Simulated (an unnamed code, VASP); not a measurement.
## Zn27HS26 (H_S) in two plane-wave programs

Wanted: the spread between two codes on one cell, functional and k mesh. Of the first pair: The structure shown is the start of the unnamed-code relaxation below; VASP solves that cell, so the two are compared at the walk's first step.

Calculated with the unnamed code; plane waves, with VASP 6.6.1 beside it; r2SCAN.

### Step 1. Starting point

The cell holds 54 atoms: 27 Zn, 26 S and 1 H. Cell: a = 11.435 Å, b = 11.435 Å, c = 11.435 Å, α = 60.0°, β = 60.0°, γ = 60.0°. It derives from ZnS (ZnS (F-43m)). Nearest the centre at fractional (0.250, 0.583, 0.583): H54 at 0.05 Å, Zn9 at 2.29 Å, Zn18 at 2.30 Å, Zn15 at 2.34 Å, Zn17 at 2.37 Å, S37 at 3.77 Å, S34 at 3.77 Å, S29 at 3.78 Å. The cell carries charge +2.

As a file:

```
Zn S H
1.0
     0.00000    8.08548    8.08548
     8.08548    0.00000    8.08548
     8.08548    8.08548    0.00000
Zn S H
27 26 1
Cartesian
  16.1402 8.1138 8.1129
  2.7211 10.7379 8.0868
  13.4291 5.3743 8.0776
  10.7465 16.1540 10.7483
  5.4252 10.8142 10.7681
  8.0946 13.4310 10.7605
  13.4339 8.0816 5.4173
  8.1114 2.7095 5.4306
  10.7805 5.4336 5.4154
  8.0733 2.7437 10.7811
  10.7349 5.4026 10.7647
  13.5021 8.1108 10.7465
  2.6732 2.7090 5.3476
  5.3694 5.3836 5.4353
  8.0450 8.0576 5.3995
  13.4452 10.7778 8.1249
  8.0373 5.3817 8.0954
  10.7580 8.0852 8.0409
  8.0544 13.4370 5.3958
  10.7583 8.0875 13.4311
  13.4813 10.8177 13.4427
  10.7899 13.4710 8.1344
  5.3894 8.0372 8.0726
  8.1205 10.8043 8.1123
  13.4367 13.4615 10.8083
  8.0941 8.0827 10.7315
  10.7852 10.7437 10.7472
  4.0501 3.9934 4.0457
  6.7517 6.7678 4.0804
  9.3857 9.4233 4.0300
  6.7045 4.0162 6.7118
  12.1317 9.3913 6.7106
  9.4279 4.0428 9.3833
  12.0832 6.7582 9.4252
  14.8664 9.4163 9.4139
  3.9964 6.7221 6.7482
  6.7545 9.3879 6.7245
  9.4119 12.1672 6.7148
  6.6893 6.7468 9.4407
  9.4015 9.4131 9.4663
  12.1536 12.1659 9.4122
  9.4429 6.7704 12.0915
  12.1288 9.4169 12.1755
  14.8146 12.1357 12.1769
  4.0078 9.4590 9.4085
  6.7706 12.1634 9.4191
  9.4688 14.8476 9.4079
  6.7327 9.4322 12.0785
  9.4157 12.0863 12.1073
  12.1250 14.7989 12.0847
  9.4702 9.4175 14.8531
  12.1448 12.1070 14.7812
  14.7924 14.8568 14.8440
  9.4210 6.6895 6.7408
```

### Step 2. The unnamed code: relaxation, r2SCAN

The unnamed code runs on its PAW soft_1 files.

The two programs are compared at the cell with which this relaxation starts, whose forces are those of its first step.

Contents of input.yaml:

```yaml
crystal:
  lattice:
    - [0.0, 2.69516123, 2.69516123]
    - [2.69516123, 0.0, 2.69516123]
    - [2.69516123, 2.69516123, 0.0]
  atoms:
    - { symbol: Zn, position: [0.0, 0.0, 0.0] }
    - { symbol: S, position: [0.75, 0.75, 0.75] }
  supercell: [3, 3, 3]
  defects: [{ substitution: { at: 9, symbol: H } }]
total_charge: 2
basis:
  ecutwfc: 500
  xc_grid: 2
hamiltonian:
  xc: r2scan
  pseudopotentials: { kind: paw, paw: { folder: soft_1 } }
kpoints:
  mp_grid: { grid: [1, 1, 1], shift: [0.25, 0.25, 0.25] }
magnetization:
  spin_polarized: true
  initial_magnetization: 1
  spin_locking: { lock_magnetization: hard }
scf:
  occupations: { method: fixed }
  max_iter: 80
output:
  forces: true
  charged_corrections:
    epsilon: 6.09
    static_epsilon: 9.21
    defect_position: [0.25, 0.583333, 0.583333]
relax:
  f_tol: 0.02
  max_steps: 60
  random_displacement: { amplitude: 0.05, seed: 5280 }
checkpoint:
  write: "../qp2_M1.relax.run"
  compress: false
  write_wavefunctions: true
  write_every: 100000
```

Started as:

```
dft run input.yaml --threads 8 --pin off --max-ram 18841MiB --backend cpu --events-out ev --progress --plain --runs-dir out
```

Numbers of over 12 decimals in the logs are rounded to 6 here.

What it wrote:

```text
Warning: This run holds its total moment fixed (magnetization.spin_locking.lock_magnetization: hard) and mixes its density by anderson or broyden (scf.mixing.algorithm, typed or taken by auto). Slabs with a fixed moment have converged under broyden above another state at the same moment, at the default mixing steps and at smaller ones, and under scf.lower_state_search: standard, light or off a state that such a mixer [...]
Engine: dft, aarch64-unknown-linux-gnu
Pseudopotentials: kind: paw
Pseudopotential: Zn, paw, valence charge 12, recommended cutoff 500 eV (meta_gga), soft_1/Zn.paw
Pseudopotential: S, paw, valence charge 6, recommended cutoff 500 eV (meta_gga), soft_1/S.paw
Pseudopotential: H, paw, valence charge 1, recommended cutoff 500 eV (meta_gga), soft_1/H.paw
Functional definition: r2SCAN
  parameter k0 = 0.174
  parameter k1 = 0.065
  parameter a1 = 4.9479
  exchange = r2scan_x(k0 = k0, k1 = k1, a1 = a1)
  correlation = r2scan_c
Crystal: 54 atoms, lattice volume = 1057.178 Å³
Basis set: ecut = 500 eV, 26813 PW (Γ), exchange–correlation on 180×180×180 points (8 copies of the dense FFT grid, shifted against one another)
Bands: 294, of which v1, the nominal top of the filled ones, is band 240 counted from 1 (239 counted from 0)
Symmetry: 1 space group operations
k-points: 1
Non-local potential: Zn, projectors of the file, l = 0: 2, l = 1: 2, l = 2: 3, l = 3: 1
Non-local potential: S, projectors of the file, l = 0: 2, l = 1: 2, l = 2: 1
Non-local potential: H, projectors of the file, l = 0: 2, l = 1: 1
PAW form: soft (Blöchl's): semilocal exchange-correlation on the pseudo side does not see the compensation charge
PAW frozen core: Zn, regenerated for the run's functional (the file was generated under x = pbe(κ = 0.804, μ = 0.219515), c = pbe(β = 0.066725))
PAW frozen core: S, regenerated for the run's functional (the file was generated under x = pbe(κ = 0.804, μ = 0.219515), c = pbe(β = 0.066725))
PAW one-centre angular grid: Zn, 590 points (default); XC on 160 Gauss nodes
PAW one-centre angular grid: S, 302 points (default); XC on 160 Gauss nodes
PAW one-centre angular grid: H, 302 points (default); XC on 160 Gauss nodes
Initial density: superposition of atomic densities (chi_scale 0.1, normalization cell, long waves kept (reshape's long-wave potential 0.16 eV rms))
Starting moments: Σ|m| = 1 μB on 54 of 54 sites
Initial wavefunctions: pseudopotential atomic-orbital guess
Functional: x = r2scan, c = r2scan; τ floored in thin density (d = 2e-4 eV/Å³)
SCF iter   1: F=—  HF=-113423.920264 eV  |F-HF|=—  |Δ(HF+E_count)|=         —  Δρ=3.52e-2 (↑3.37e-2 ↓3.52e-2)  dr2=2.64e1  dr2_τ=8.86e-2  dr2_m=1.98e-2  M=1.000 μB ∫|m|=1.030 μB  β_m=1.20  ethr=3.10e-3  ⟨swp⟩=5.0  Hψ=2138  notcnv=0  defer=100
preconditioner: auto → Resta (q_TF=auto, 2.391 Å⁻¹)  ε∞=5.3  [insulator: Δε(μ)=0.025 eV  Ē_g=12.065 eV  n_scr=258 (ndim 8)  ℏωp=25.0 eV  f_vac=0.001  ε∞_Penn≈5.3]
spin=Collinear: Resta preconditioning applied to the charge; magnetization (m = ρ↑ − ρ↓) channel mixes plain (no charge-response kernel on spin).
SCF iter   2: F=—  HF=-113419.435971 eV  |F-HF|=—  |Δ(HF+E_count)|=    4.48e0  Δρ=1.84e-2 (↑1.84e-2 ↓1.80e-2)  dr2=8.60e0  dr2_τ=1.61e-2  dr2_m=8.89e-4  M=1.000 μB ∫|m|=1.172 μB  β_m=1.20  ethr=3.10e-3  ⟨swp⟩=2.0  Hψ=1074  notcnv=0  defer=102  κ⁻¹=1.0e0(r=1)
SCF iter   3: F=—  HF=-113418.805429 eV  |F-HF|=—  |Δ(HF+E_count)|=   6.31e-1  Δρ=6.15e-3 (↑6.05e-3 ↓6.15e-3)  dr2=1.49e0  dr2_τ=3.43e-3  dr2_m=1.22e-3  M=1.000 μB ∫|m|=1.213 μB  β_m=1.20  ethr=1.80e-3  ⟨swp⟩=3.0  Hψ=1072  notcnv=0  defer=104  κ⁻¹=1.5e-2(r=2)
SCF iter   4: F=—  HF=-113418.831300 eV  |F-HF|=—  |Δ(HF+E_count)|=   2.59e-2  Δρ=2.53e-3 (↑1.81e-3 ↓2.53e-3)  dr2=1.23e-1  dr2_τ=1.25e-3  dr2_m=3.21e-3  M=1.000 μB ∫|m|=1.182 μB  β_m=1.20  ethr=3.11e-4  ⟨swp⟩=2.0  Hψ=969  notcnv=0  defer=105  κ⁻¹=5.8e-3(r=3)
SCF iter   5: F=—  HF=-113418.899391 eV  |F-HF|=—  |Δ(HF+E_count)|=   6.81e-2  Δρ=2.03e-3 (↑2.03e-3 ↓2.01e-3)  dr2=8.44e-2  dr2_τ=3.61e-4  dr2_m=3.95e-5  M=1.000 μB ∫|m|=1.189 μB  β_m=1.20  ethr=2.58e-5  ⟨swp⟩=3.0  Hψ=971  notcnv=0  defer=105  κ⁻¹=6.7e-4(r=4)
SCF iter   6: F=—  HF=-113418.874889 eV  |F-HF|=—  |Δ(HF+E_count)|=   2.45e-2  Δρ=3.81e-4 (↑3.53e-4 ↓3.81e-4)  dr2=4.81e-3  dr2_τ=4.54e-5  dr2_m=1.70e-4  M=1.000 μB ∫|m|=1.197 μB  β_m=1.20  ethr=1.76e-5  ⟨swp⟩=2.0  Hψ=649  notcnv=0  defer=105  κ⁻¹=2.7e-4(r=5)
[...]
k-point 0 ↓: bands = [... 236 lower, 4.9043, 4.9601, 5.3065, 5.3558, 8.5383, 9.0069, 9.1264, 9.2811, ... 50 higher]
--- Relaxed structure (14 steps of the walk, 13 accepted, 0 SCFs on fresh bases) ---
  F+E_penalty+E_count = -113419.91704892 eV   max|allowed force component| = 1.411e-2 eV/Å
  atoms:
    - { symbol: Zn, position: [0.000892644, -0.000341044, -0.00169368] }
    - { symbol: S, position: [0.248597, 0.249761, 0.250593] }
    - { symbol: Zn, position: [-0.00191216, -0.00376212, 0.336185] }
    - { symbol: S, position: [0.247006, 0.253480, 0.583085] }
    - { symbol: Zn, position: [-0.00212202, -0.00412723, 0.666955] }
    - { symbol: S, position: [0.247124, 0.253066, 0.916087] }
    - { symbol: Zn, position: [-0.00293725, 0.329668, 0.00492072] }
    - { symbol: S, position: [0.248810, 0.581374, 0.249777] }
    - { symbol: Zn, position: [-0.00159927, 0.330964, 0.333751] }
    - { symbol: H, position: [0.209009, 0.541602, 0.624643] }
    - { symbol: Zn, position: [-0.00296397, 0.329839, 0.665798] }
    - { symbol: S, position: [0.248967, 0.581485, 0.918559] }
    - { symbol: Zn, position: [-0.0026366, 0.667048, -0.000111252] }
    - { symbol: S, position: [0.249977, 0.920439, 0.247533] }
    - { symbol: Zn, position: [-0.00268805, 0.666821, 0.333221] }
    - { symbol: S, position: [0.249955, 0.920803, 0.581688] }
    - { symbol: Zn, position: [0.020956, 0.644363, 0.666806] }
    - { symbol: S, position: [0.251175, 0.916535, 0.915863] }
    - { symbol: Zn, position: [0.334598, 0.0046045, -0.00628562] }
    - { symbol: S, position: [0.582959, 0.250082, 0.249385] }
    - { symbol: Zn, position: [0.337206, 0.000769588, 0.329780] }
    - { symbol: S, position: [0.568908, 0.257595, 0.586262] }
    - { symbol: Zn, position: [0.334902, 0.00496938, 0.665445] }
    - { symbol: S, position: [0.583098, 0.249978, 0.917092] }
    - { symbol: Zn, position: [0.334443, 0.329975, -0.000111777] }
    - { symbol: S, position: [0.587854, 0.582516, 0.247560] }
    - { symbol: Zn, position: [0.334099, 0.330121, 0.333074] }
    - { symbol: S, position: [0.588326, 0.582454, 0.581673] }
    - { symbol: Zn, position: [0.311734, 0.353504, 0.666736] }
    - { symbol: S, position: [0.583938, 0.583784, 0.915862] }
    - { symbol: Zn, position: [0.333794, 0.666571, -0.00126498] }
    - { symbol: S, position: [0.585143, 0.917650, 0.248247] }
    - { symbol: Zn, position: [0.351101, 0.683725, 0.281269] }
    - { symbol: S, position: [0.585145, 0.917680, 0.581963] }
    - { symbol: Zn, position: [0.352407, 0.684893, 0.682738] }
    - { symbol: S, position: [0.584967, 0.917527, 0.914448] }
    - { symbol: Zn, position: [0.667790, 0.000442924, -0.00290883] }
    - { symbol: S, position: [0.913378, 0.245980, 0.255468] }
    - { symbol: Zn, position: [0.667892, 0.000675277, 0.331304] }
    - { symbol: S, position: [0.913350, 0.245864, 0.585047] }
    - { symbol: Zn, position: [0.669045, 0.00172828, 0.663721] }
    - { symbol: S, position: [0.916380, 0.248928, 0.917281] }
    - { symbol: Zn, position: [0.666996, 0.333735, -0.00176811] }
    - { symbol: S, position: [0.917228, 0.581110, 0.250639] }
    - { symbol: Zn, position: [0.663592, 0.330779, 0.336188] }
    - { symbol: S, position: [0.920947, 0.579571, 0.583155] }
    - { symbol: Zn, position: [0.663364, 0.330526, 0.666914] }
    - { symbol: S, position: [0.920513, 0.579643, 0.916148] }
    - { symbol: Zn, position: [0.672103, 0.667289, -0.00646571] }
    - { symbol: S, position: [0.917510, 0.915508, 0.249395] }
    - { symbol: Zn, position: [0.668206, 0.669822, 0.329713] }
    - { symbol: S, position: [0.924994, 0.901499, 0.586246] }
    - { symbol: Zn, position: [0.672381, 0.667603, 0.665399] }
    - { symbol: S, position: [0.917430, 0.915615, 0.917106] }
```

It took 18 min on 8 threads of Arm Neoverse N1, shared host; peak memory 5.1 GiB.

Reading the cycles: dr2 is the Hartree energy of the density residual (eV), the measure of convergence; HF is the Harris–Foulkes estimate of the energy, which meets the free energy F at convergence.

### Step 3. VASP: single point, r2SCAN, start cell, pair 1

The same cell, functional and mesh now go to VASP, with its own data sets.

Lines of VASP's logs that name or quote its potential files are left out.

Contents of INCAR:

```
SYSTEM = Zn27HS26
PREC = Accurate
ENCUT = 440
EDIFF = 1E-06
NELM = 200
ISMEAR = 0
SIGMA = 0.01
LREAL = Auto
ALGO = Normal
METAGGA = R2SCAN
LASPH = .TRUE.
NELECT = 479
NBANDS = 277
ISPIN = 2
MAGMOM = 0.01 0 0.01 0 0.01 0.01 0 0.01 0 0 0 0 0 0.01 0 0 0 0 0.01 0.01 0 0.01 0 0.01 0 0 0 0.02 0.03 0.01 0.01 0.01 0.01 0.02 0.03 0.04 0.02 0.03 0.01 0.02 0.02 0.03 0.03 0.02 0.02 0.03 0.04 0.02 0.03 0.01 0.04 0.02 0.03 0
LORBIT = 11
LWAVE = .FALSE.
LCHARG = .FALSE.
ISIF = 2
ISYM = 0
NUPDOWN = 1
GGA_COMPAT = .FALSE.
LMIXTAU = .TRUE.
```

Contents of POSCAR:

```
Zn27HS26
1.0
    0.0000000000      8.0854836770      8.0854836770
    8.0854836770      0.0000000000      8.0854836770
    8.0854836770      8.0854836770      0.0000000000
Zn S H
27 26 1
Direct
    0.0053488451      0.9980409335      0.9981503889
    0.9958345720      0.0043286835      0.3322176641
    0.0014147577      0.9976127588      0.6632755954
    0.9990573229      0.3302716457      0.9988429882
    0.9991382086      0.3326423140      0.3383414165
    0.9954187651      0.3354196989      0.6657018572
    0.0040169520      0.6659844006      0.9954972391
    0.0017789288      0.6698730362      0.3333274307
    0.0042356155      0.6655298823      0.6677824377
    0.3371115581      0.9962735686      0.0022189149
    0.3359385299      0.9954253201      0.3322459864
    0.3311594095      0.9979464432      0.6719711791
    0.3329008019      0.3284781846      0.0021429763
    0.3369888690      0.3352353561      0.3288490963
    0.3346817714      0.3331146419      0.6618746897
    0.3374869221      0.6673872851      0.9954904368
    0.3363965112      0.6648348713      0.3292002812
    0.3319655456      0.6625240015      0.6680030801
    0.6665281528      0.0008107740      0.9953430739
    0.6654058328      0.9957329702      0.3348393378
    0.6665692141      0.9960017853      0.6713469122
    0.6688254180      0.3372234870      0.9972514940
    0.6629434570      0.3354691702      0.3310809355
    0.6676210992      0.3356943887      0.6686324178
    0.6699084083      0.6668436565      0.9949847775
    0.6629198962      0.6643313146      0.3367298864
    0.6620355954      0.6671626851      0.6667343866
    0.2466755954      0.2536871735      0.2472178017
    0.2533202814      0.2513330162      0.5837097926
    0.2515335608      0.2468846119      0.9139268342
    0.2488119549      0.5812922501      0.2479098444
    0.2455139456      0.5844461740      0.9159881209
    0.2472519988      0.9132643507      0.2527580392
    0.2535492102      0.9121406084      0.5822918193
    0.2451176181      0.9191742630      0.9194812329
    0.5858610553      0.2487501157      0.2455222321
    0.5786791102      0.2529914822      0.5823971315
    0.5856263137      0.2448544922      0.9191972054
    0.5873612748      0.5802513724      0.2470703151
    0.5861061860      0.5846707741      0.5780909574
    0.5828009416      0.5812795731      0.9218582088
    0.5824606403      0.9129963395      0.2548876582
    0.5852272033      0.9206245782      0.5794410313
    0.5873494017      0.9186669959      0.9135797307
    0.9189110135      0.2447121383      0.2509689069
    0.9159520687      0.2489815799      0.5883945463
    0.9143937203      0.2491553481      0.9219336527
    0.9138614702      0.5799896688      0.2526958289
    0.9138499681      0.5835607601      0.5809602972
    0.9126607999      0.5819613505      0.9176452883
    0.9152445661      0.9217588332      0.2494979992
    0.9117266566      0.9163923021      0.5856520388
    0.9219217795      0.9139580012      0.9155445482
    0.2479330341      0.5857594535      0.5794109156
```

Contents of KPOINTS:

```
Points of the shifted mesh
1
Reciprocal
 0.2500000000  0.2500000000  0.2500000000 1
```

PAW data sets: Zn, S and H (PBE family, release 64).

Started as:

```
export OMP_NUM_THREADS=3
mpirun -np 1 vasp_std
```

What it wrote:

```text
[banner, memory and clock lines left out]
running    1 mpi-ranks, on    1 nodes
[...]
Offloading initialized ...    1 GPUs detected
[...]
|                                                                             |
|               ----> ADVICE to this user running VASP <----                  |
|                                                                             |
|     You enforced a specific xc type in the INCAR file but a different       |
|     [... a line on the potential file left out ...]
|     I HOPE YOU KNOW WHAT YOU ARE DOING!                                     |
|                                                                             |

 LDA part: xc-table for (None), standard interpolation
 POSCAR, INCAR and KPOINTS ok, starting setup
[...]
entering main loop
       N       E                     dE             d eps       ncg     rms          rms(c)
DAV:   1     0.422037527686E+04    0.42204E+04   -0.19291E+05  1108   0.191E+03
DAV:   2     0.339398300183E+03   -0.38810E+04   -0.37739E+04  1108   0.495E+02
DAV:   3    -0.501689970042E+03   -0.84109E+03   -0.79810E+03  1177   0.197E+02
DAV:   4    -0.581558520648E+03   -0.79869E+02   -0.78853E+02  1232   0.610E+01
DAV:   5    -0.583967683770E+03   -0.24092E+01   -0.23903E+01  1216   0.107E+01BRMIX: very serious problems
 the old and the new charge density differ
 old charge density:   481.00000 new  479.00000
    0.368E+01
DAV:   6    -0.502732327247E+03    0.81235E+02   -0.52460E+01  1328   0.596E+01    0.330E+01
DAV:   7    -0.502429655138E+03    0.30267E+00   -0.26956E+01  1216   0.162E+01    0.189E+01
DAV:   8    -0.502996189419E+03   -0.56653E+00   -0.10879E+00  1320   0.773E+00    0.488E+00
DAV:   9    -0.502982507266E+03    0.13682E-01   -0.70018E-01  1312   0.609E+00    0.179E+00
[...]
DAV:  20    -0.502971782456E+03    0.25832E-05   -0.17175E-06   600   0.684E-03    0.679E-03
DAV:  21    -0.502971777980E+03    0.44753E-05   -0.27669E-06   760   0.644E-03    0.336E-03
DAV:  22    -0.502971777220E+03    0.76085E-06   -0.62068E-07   584   0.486E-03
   1 F= -.50297178E+03 E0= -.50297175E+03  d E =-.501923E-04  mag=     1.0000
```

From OUTCAR (step 3):

```text
  FREE ENERGIE OF THE ION-ELECTRON SYSTEM (eV)
  ---------------------------------------------------
  free  energy   TOTEN  =      -502.9717772196 eV

  energy  without entropy=     -502.9717270273  energy(sigma->0) =     -502.97175212

 magnetization (x)
# of ion       s       p       d       tot
------------------------------------------
    1       -0.002  -0.000   0.009   0.007
    2       -0.001  -0.000   0.005   0.003
    3       -0.002   0.001   0.007   0.007
    4       -0.001   0.000   0.005   0.004
    5       -0.002   0.002   0.008   0.008
    6       -0.002   0.000   0.008   0.006
    7       -0.001   0.001   0.006   0.005
    8       -0.001   0.000   0.006   0.005
    9       -0.000   0.000   0.001   0.001
   10       -0.001  -0.001   0.002   0.001
   11       -0.001   0.001   0.006   0.005
   12       -0.001  -0.000   0.006   0.004
   13       -0.001   0.001   0.005   0.005
[...]
--------------------------------------------------
tot         -0.006   0.622   0.144   0.760

[... 2 further parts left out ...]
[key lines of the parts left out:]
E-fermi :   1.6896
```

The run ends at a pressure of -2.69 GPa, with forces up to 1.0 eV/Å.

### Step 4. Differences

Known differences besides the potentials themselves: VASP starts from the moments at which the unnamed code ended; VASP keeps PBE cores, the unnamed code makes them for the functional; fixed occupations in the unnamed code, narrow Gaussian smearing in VASP; the cutoff is 500 eV in the unnamed code and 440 eV in VASP (PREC = Accurate, projectors in real space). Total energies have different zeros and are not compared.

Forces on 10 of the 54 atoms, those with the largest forces and the largest differences (eV/Å; atoms numbered as in POSCAR):

| atom | unnamed code x, y, z | VASP x, y, z |
| --- | --- | --- |
| Zn3 | 0.138, 0.098, 0.008 | 0.127, 0.109, -0.006 |
| Zn15 | 0.197, 0.359, -0.173 | 0.226, 0.344, -0.178 |
| Zn23 | -0.396, 0.326, -0.090 | -0.408, 0.341, -0.105 |
| S32 | -0.648, 0.408, 0.264 | -0.651, 0.414, 0.266 |
| S35 | -0.501, 0.603, 0.373 | -0.505, 0.611, 0.379 |
| S40 | 0.459, 0.037, -0.897 | 0.465, 0.040, -0.903 |
| S45 | 0.662, -0.259, 0.369 | 0.669, -0.263, 0.373 |
| S49 | 0.339, 0.559, 0.365 | 0.340, 0.560, 0.367 |
| S50 | -0.440, 0.444, 0.632 | -0.440, 0.450, 0.635 |
| S52 | -0.471, 0.448, 0.397 | -0.473, 0.449, 0.401 |

The forces differ by 6.7 meV/Å r.m.s., which is 2.1 % of the r.m.s. force of 0.320 eV/Å (both taken over all components). Moments aren't recorded for both runs of this pair, so they may hold unlike magnetic states. The cell carries a charge of +2 e against a uniform background, so its pressure also hangs on how the neutralising background is counted, and in a defect's cell a gap may be the spacing between its levels.

### Step 5. The unnamed code: relaxation, r2SCAN

This run makes the geometry at which the two programs are then compared.

The structure compared here is the end of the unnamed-code relaxation.

This is the run of step 2 again, met here at its other cell.

[end of part 1 of 2]

[Lines on the potential files, build, host, timing and source positions are cut from VASP's logs without a mark.]

[Logs are printed without paths, hosts, clocks, repeated set-up lines and the standing remarks that a program may print on its own settings, such as how far it seeks lower states.]

[Hosts, paths, dates, database ids (printed as entryN), source tags and the programs' standing remarks are cut or masked in the printed files.]

[VASP runs that did not converge can be left out without a line of their own.]
